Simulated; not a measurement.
**Trial inputs on Cs2O**

All trials start from this input:

```yaml
crystal:
  lattice:
    - [2.1279991083, 1.228600858, 6.33]
    - [-2.1279991083, 1.228600858, 6.33]
    - [0.0, -2.457201716, 6.33]
  atoms:
    - { symbol: Cs, position: [0.256, 0.256, 0.256] }
    - { symbol: Cs, position: [0.744, 0.744, 0.744] }
    - { symbol: O, position: [0.0, 0.0, 0.0] }
basis:
  ecutwfc: 420
kpoints:
  mp_grid: { grid: [6, 6, 6] }
hamiltonian:
  xc: pbe
scf:
  occupations: { method: gaussian, width: 0.1 }
output:
  forces: true
  stress: true
  eigenvalues: true
```

Command:

```bash
dft run input.yaml --threads 1 --pin off --max-ram 1331MiB --backend cpu --events-out ev --progress --plain --runs-dir out
```

The run converges in 8 SCF iterations on 32 irreducible k-points: pressure 0.96 GPa, largest force 0.021 eV/Å, gap on the sampled k-points 1.14 eV.

The inputs are trials, many of them unsound on purpose. Their numbers show the effect of the settings and aren't properties of the material. Each trial's input is given as a difference from the reference's; energies are extrapolated to zero smearing where there is one, and pressure is positive in compression. Charged cells sit in a uniform background, and their pressures hang on that convention.

Question: Trial 1 (one atom moved):

```diff
 crystal:
   atoms:
-    - { symbol: O, position: [0.0, 0.0, 0.0] }
+    - { symbol: O, position: [0.1174812522, -0.1174812522, 0.0] }
```

How does this run end?

Answer: The run converges in 7 SCF iterations on 68 irreducible k-points: energy 63.7 meV per atom above the reference, pressure 2.46 GPa, largest force 0.878 eV/Å, gap on the sampled k-points 1.28 eV.

Question: Trial 2:

```diff
 basis:
+  ecutrho_ratio: 2
 scf:
+  max_iter: 93
```

What happens?

Answer: The run converges in 8 SCF iterations on 32 irreducible k-points: energy 2.82 meV per atom below the reference, pressure 1.11 GPa, largest force 0.021 eV/Å, gap on the sampled k-points 1.15 eV. It warns that the density cutoff lies under the recommended one.

Question: Trial 3:

```diff
-basis:
-  ecutwfc: 420
+basis: {}
 scf:
+  max_iter: 30
+  convergence: { dr2_threshold: "1e-7 eV" }
```

How does this run end?

Answer: The run converges in 8 SCF iterations on 32 irreducible k-points: the reference's energy to 0.01 meV per atom, pressure 0.96 GPa, largest force 0.021 eV/Å, gap on the sampled k-points 1.14 eV. It warns that the SCF threshold is loose for the stress.

Question: Trial 4:

```diff
 basis:
-  ecutwfc: 420
+  ecutwfc: 180
 scf:
-  occupations: { method: gaussian, width: 0.1 }
+  occupations: { method: cold, width: "0.005 Ry" }
+  lower_state_search: "off"
+  n_extra_bands: 0
+  max_iter: 51
```

What happens?

Answer: The program refuses the input:

```text
Error: inconsistent input (scf.n_extra_bands, scf.occupations.method): n_bands = 12 leaves no empty band above the 12 bands per channel that the deck's 24 electrons occupy, and the occupations search for the Fermi level (a smearing at a finite width, or tetrahedra): a level found among occupied bands alone can fill a metal as an insulator …
```

Next try, with these keys changed back:

```diff
 scf:
-  n_extra_bands: 0
```

The run converges in 9 SCF iterations on 32 irreducible k-points: energy 3.51 eV per atom above the reference, pressure 0.76 GPa (unreliable at so low a cutoff), largest force 0.050 eV/Å (unreliable too), gap on the sampled k-points 0.97 eV. It warns that the cutoff lies under the recommended one, 420 eV for these potentials.

Question: Trial 5:

```diff
+total_charge: 0.5
```

What does the program give?

Answer: The run converges in 9 SCF iterations on 32 irreducible k-points: pressure 5.28 GPa (with the neutralising background of the charged cell), no gap.

Question: Trial 6:

```diff
+total_charge: 0.5
 basis:
-  ecutwfc: 420
+  ecutwfc: 40
 hamiltonian:
-  xc: pbe
+  xc: revpbe
 scf:
+  max_iter: 82
+dielectric:
+  field_mesh: kpoints
```

What happens?

Answer: The program refuses the input:

```text
Error: dielectric: with output.stress: true / relax.cell: / md.ensemble: npt_langevin / elastic: — a dielectric run assembles no stress — the request is not carried onto its reference SCF, so the run would end without the tensor the deck asked for; drop the stress request and compute the stress in a separate scf run of the same crystal
```

Next try, with these keys changed back:

```diff
-dielectric:
-  field_mesh: kpoints
```

The run converges in 11 SCF iterations on 32 irreducible k-points: pressure -8.30 GPa (with the neutralising background of the charged cell) (unreliable at so low a cutoff), largest force 1.711 eV/Å (unreliable too), no gap. It warns that the cutoff lies under the recommended one, 420 eV for these potentials. Forces of revPBE on these PAW sets can be off by 10 %.

Question: Trial 7:

```diff
 kpoints:
-  mp_grid: { grid: [6, 6, 6] }
+  mp_grid: { grid: [7, 6, 3] }
 scf:
+  max_iter: 86
+magnetization:
+  magnetic_field: [0, 0, 5]
```

What happens?

Answer: The program refuses the input:

```text
Error: inconsistent input (magnetization.spin_polarized): false but per-atom `spin:`, `per_species`, `initial_magnetization`, `magnetic_field`, or `spin_locking` is set
```

Next try, with these keys changed back:

```diff
-magnetization:
-  magnetic_field: [0, 0, 5]
```

The run converges in 8 SCF iterations on 64 irreducible k-points: energy 0.02 meV per atom below the reference, pressure 0.96 GPa, largest force 0.021 eV/Å, gap on the sampled k-points 1.14 eV. It warns that the mesh lowers the symmetry.

Question: Trial 8:

```diff
 crystal:
   lattice:
-    - [2.127999108289, 1.228600858006, 6.33]
-    - [-2.127999108289, 1.228600858006, 6.33]
-    - [0.0, -2.457201716, 6.33]
+    - [2.127999108289, 1.228600858006, 6.33]
+    - [-2.127999108289, 1.228600858006, 6.33]
+    - [0.0, 2.457201716012, 12.66]
 scf:
+  max_iter: 58
```

What does the program give?

Answer: The program refuses the input:

```text
Error: invalid value for `crystal.lattice`: the lattice is degenerate (Ω = 0 Å³): its volume is under 1e-10 Å³
```

Question: Trial 9:

```diff
 crystal:
+  symmetry: { time_reversal: false }
 kpoints:
-  mp_grid: { grid: [6, 6, 6] }
+  mp_grid: { grid: [3, 3, 3] }
 hamiltonian:
+  hubbard: { sites: [{ species: O, l: p, u_eff: 2.9 }] }
+  dispersion: none
```

What does the program give?

Answer: The program refuses the input:

```text
Error: inconsistent input (crystal.symmetry.time_reversal, crystal.symmetry.detect): time_reversal: false is refused where crystal.symmetry.detect is not typed false — with detection left on, false cannot take time reversal from the run: detection, or the section that takes its place, decides whether it is kept …
```

Next try, with these keys changed back:

```diff
 crystal:
-  symmetry: { time_reversal: false }
```

The run converges in 13 SCF iterations on 6 irreducible k-points: pressure 0.46 GPa, largest force 0.062 eV/Å, gap on the sampled k-points 1.84 eV. Under a U the state reached may not be the lowest.

Question: Trial 10 (origin moved):

```diff
 crystal:
   atoms:
-    - { symbol: Cs, position: [0.256, 0.256, 0.256] }
-    - { symbol: Cs, position: [0.744, 0.744, 0.744] }
-    - { symbol: O, position: [0.0, 0.0, 0.0] }
+    - { symbol: Cs, position: [1.1, 0.956, 0.323] }
+    - { symbol: Cs, position: [1.588, 1.444, 0.811] }
+    - { symbol: O, position: [0.844, 0.7, 0.067] }
 basis:
-  ecutwfc: 420
+  ecutwfc: 290
 kpoints:
-  mp_grid: { grid: [6, 6, 6] }
+  mp_grid: { grid: [3, 3, 3] }
 hamiltonian:
-  xc: pbe
+  xc: pbesol
 scf:
+  eigensolver: { mixed_precision: false }
+  max_iter: 30
+  convergence: { dr2_threshold: "1e-4 eV" }
```

What does the program give?

Answer: The run converges in 7 SCF iterations on 6 irreducible k-points: pressure -0.80 GPa, largest force 0.148 eV/Å, gap on the sampled k-points 1.20 eV. It warns that the cutoff lies under the recommended one, 420 eV for these potentials; that the SCF threshold is loose for the forces; that not every printed level is settled; that the SCF threshold is loose for the stress.